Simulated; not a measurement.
A (010) slab of NbB (Cmcm (No. 63)), 12 planes, outer planes Nb (top) and B (bottom), with 12 atoms (Nb6B6) in a surface cell of A = 10.480 Å², as cut from the bulk:

```xyz
12
Lattice="3.1711 0.0000 0.0000 0.0000 3.3050 0.0000 0.0000 0.0000 27.3720" Properties=species:S:1:pos:R:3 pbc="T T T"
B     0.7928    0.0000    7.5000
B     2.3783    0.0000    8.5180
Nb    0.7928    1.6525    9.2813
Nb    2.3783    0.0000   11.1151
B     0.7928    1.6525   11.8784
B     2.3783    1.6525   12.8964
Nb    0.7928    0.0000   13.6598
Nb    2.3783    1.6525   15.4935
B     0.7928    0.0000   16.2569
B     2.3783    0.0000   17.2749
Nb    0.7928    1.6525   18.0382
Nb    2.3783    0.0000   19.8720
```

The calculation used DFT PBE, scalar-relativistic, plane waves, PAW. Plane waves to 420 eV, a k mesh through Γ of 11×11×1 on the computed 12-atom cell and Gaussian smearing (0.10 eV); no spin polarisation. The cell repeats along c with a dipole correction in the vacuum.

Against the same 12 atoms in the bulk, the slab as cut lies 6.930 eV higher and the relaxed slab 6.161 eV higher.

Question: Work out the surface energy before and after relaxation.

Answer: The slab has two faces, so γ = (E_slab − N·E_bulk)/(2A), the mean of both. As cut: 6.930/(2 × 10.480) = 0.3306 eV/Å², and 1 eV/Å² = 16.02 J/m², so γ = 5.30 J/m². Relaxed: 6.161/(2 × 10.480) = 0.2939 eV/Å² = 4.71 J/m². Relaxation recovers 11 % of the cost of cutting.

Question: What is the ideal work of this cut, per area?

Answer: Griffith's ideal work is 2γ: 10.59 J/m² if the new faces stay rigid, 9.42 J/m² if they relax. Other cuts parallel to this plane can cost less. One thickness was run, 12 planes, so γ can still shift with it.

Wall-clock times, where recorded: PBE single point (2 runs, 4 to 12 atoms), 9.6 to 58 s each; PBE cell relaxation (4 atoms), 2.3 min; PBE relaxation (12 atoms), 6.3 min. They ran on one thread (processor not recorded). The times give a sense of scale, and aren't a controlled comparison. The program was a development build.
